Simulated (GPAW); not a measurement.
Runs of GPAW 26.7.0 on LaSe. Symmetry: Fm-3m, No. 225, cubic system. The conventional cell has a = 6.060 Å, b = 6.060 Å, c = 6.060 Å, α = 90.00°, β = 90.00°, γ = 90.00°. La (site symmetry m-3m) is surrounded by 6 Se at 3.03 Å. Se (site symmetry m-3m) is surrounded by 6 La at 3.03 Å. 

| task | level | potentials or basis | spin | U | cell | k mesh | cutoff (eV) | smearing | maxiter | convergence | supercell | supercell k mesh | displacement | grid spacing | other keys | mesh quality | gap on the mesh (eV) | pressure (GPa) | moment (μB) |
| --- | --- | --- | --- | --- | --- | --- | --- | --- | --- | --- | --- | --- | --- | --- | --- | --- | --- | --- | --- |
| gruneisen | LDA | the program's PAW data sets (release 1.2.1) made for this functional, pw | off | - | relaxed | 8 × 8 × 8 | 680 | fermi-dirac 0.05 eV | 150 | density=1e-06 eigenstates=1e-09 | 1 × 1 × 1 | 8 × 8 × 8 | 0.01 | - | - | not flagged | none | 0.0 | - |
| electron localisation function | optPBE-vdW | GPAW PAW data sets (gpaw-data 1.2.1), pw | collinear, ferromagnetic start | - | atoms moved at random, drawn with an rms of 0.02 Å | 4 × 4 × 4 | 800 | fermi-dirac 0.2 eV | 80 | - | - | - | - | - | several, not listed | coarse | none | - | 0.00 |
| single point | r2SCAN+U | GPAW PAW data sets (gpaw-data 1.2.1), pw | off | La f U = 5 eV | as given | 8 × 8 × 8 | 800 | fermi-dirac 0.05 eV | 150 | - | - | - | - | - | - | not flagged | none | 2.4 | - |
| electron localisation function | PBE | GPAW PAW data sets (gpaw-data 1.2.1), pw | collinear, ferromagnetic start | - | as given | 8 × 8 × 8 | 800 | fermi-dirac 0.05 eV | 150 | - | - | - | - | - | - | not flagged | none | (a) | 0.00 |

Estimate the missing entries.

(a) 1.8.

Caveats: some runs use coarse meshes; one-centre terms of the f shell are cut off; the PAW data sets were made with another functional, which shifts forces and pressure a little (some runs); the cutoff is short for stress and forces, so pressures can be off by a GPa or more (some runs); the density grid can change from cell to cell, which puts small steps into energies and stress (some runs); U without spin polarisation on a metal has little footing (some runs).

A k mesh can miss the band edges, and the runs leave out spin-orbit coupling on La, Se.

A gap of «none» marks a metal or a gap under the smearing width.

Time and hardware: 4 timed runs behind this (inputs of 2 atoms) needed 29 s to 7.6 min of wall time each, on one thread of AMD EPYC 9R45 (Zen 5) or Intel Xeon 6975P-C (Granite Rapids). Among them: r2SCAN+U single point, 57 s. The hosts were shared, so the times are rough.
